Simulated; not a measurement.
TiRh:

```xyz
2
Lattice="2.9880 0.0000 0.0000 0.0000 2.9880 0.0000 0.0000 0.0000 3.3500" Properties=species:S:1:pos:R:3 pbc="T T T"
Rh    0.0000    0.0000    0.0000
Ti    1.4940    1.4940    1.6750
```

- Program: an electronic-structure code
- Task: relaxation of cell and atoms
- Functional: revPBE
- Dispersion: D4
- Potentials or basis: built-in PAW
- Cutoff: 420 eV (not typed: the program's choice for these potentials)
- k mesh: 9 × 9 × 8
- Occupations: fermi-dirac, width 0.05 eV
- Spin: no spin polarisation

At the start: volume 14.95 Å³/atom.

Task: Where does the relaxation end?

Result: It ends after 6 steps and the volume is 14.57 Å³/atom (-2.6 %); space group P4/mmm (No. 123, to 0.05 Å).

The path:
```csv
step,energy change (eV),largest force (eV/Å),volume (Å³)
1,0.0000,0.0000,29.91
2,-0.0073,0.0000,28.47
3,-0.0171,0.0000,29.16
4,-0.0172,0.0000,29.14
5,-0.0172,0.0000,29.14
6,-0.0168,0.0000,29.14
```

Final structure:
```
Rh Ti
1.0
     2.93523    0.00000    0.00000
     0.00000    2.93523    0.00000
     0.00000    0.00000    3.38250
Rh Ti
1 1
Direct
  0.00000 0.00000 0.00000
  0.50000 0.50000 0.50000
```

Caveat: the plane-wave basis is chosen anew once the cell has moved, so the energies of steps on either side of that aren't comparable; pairwise dispersion overbinds metals, which lowers pressure and volume; the PAW data sets come from PBE, with cores solved anew for the run's functional, which leaves a small shift of forces and pressure.

The revPBE+D4 cell relaxation behind this (2 atoms in its input) took 19 s of wall time on 2 threads of AMD EPYC (Zen 3), with a peak memory of 0.39 GiB. Launch command: `dft run input.yaml --threads 2 --pin off --max-ram 5632MiB --backend cpu --events-out ev --progress --plain --runs-dir out`. The host was shared, so the time is rough. The program was a development build.
